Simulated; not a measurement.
Input and command of a calculation (plane waves; scalar-relativistic PAW potentials unless the input names others):

```yaml
crystal:
  lattice:
    - [3.2024995618, 0.0, 0.0]
    - [-1.6012497809, 4.2232001607, 0.0]
    - [0.0, 0.0, 26.9092506096]
  atoms:
    - { symbol: Si, position: [0.4301706654, 0.8603413308, 0.3158765037] }
    - { symbol: W, position: [0.1437589313, 0.2875178626, 0.3527131646] }
    - { symbol: Si, position: [0.8573471973, 0.7146943945, 0.3895498253] }
    - { symbol: Si, position: [0.5739295967, 0.1478591934, 0.4260013976] }
    - { symbol: W, position: [0.2842633353, 0.5692986013, 0.4644155173] }
    - { symbol: Si, position: [-0.002449346, -0.0048727734, 0.4986372403] }
    - { symbol: Si, position: [0.7000898804, 0.4006817729, 0.5356477122] }
    - { symbol: W, position: [0.4259520064, 0.8512957795, 0.569520236] }
    - { symbol: Si, position: [0.6319861587, 0.254406266, 0.6341731669] }
    - { symbol: "N", position: [0.8059282976, 0.6105401016, 0.5990781014] }
basis:
  ecutwfc: 420
kpoints:
  mp_grid: { grid: [10, 7, 1] }
hamiltonian:
  xc: pbesol
scf:
  occupation: { method: gaussian, width: 0.1 }
  max_iter: 100
output:
  forces: true
  eigenvalues: true
efield:
  axis: 3
  dipole_correction: true
  ramp_width: 0.04
```

```bash
dft run input.yaml --threads 2 --pin off --max-ram 5120MiB --backend cpu --events-out ev --progress --plain --runs-dir out
```

Problem. Will this input run?

Solution. The program refuses it, because of a misspelt key (the key scf.occupations typed as occupation). With the key spelt rightly it is accepted.

Abridged log:
```
Error: YAML parse error: error: line 24 column 3: unknown field `occupation`, expected one of max_iter, algorithm, n_extra_bands, self_checks, convergence, lower_state_search, omitted_lower_state_checks, lower_solution_reach, mixing, occupations, eigensolver, initial_density, exx
  --> <input>:24:3
   |
22 |   xc: pbesol
23 | scf:
24 |   occupation: { method: gaussian, width: 0.1 }
   |   ^ unknown field `occupation`, expected one of max_iter, algorithm, n_extra_bands, self_checks, convergence, lower_state_search, omitted_lower_state_checks, lower_solution_reach, mixing, occupations, eigensolver, initial_density, exx
25 |   max_iter: 100
26 | output:
   |
```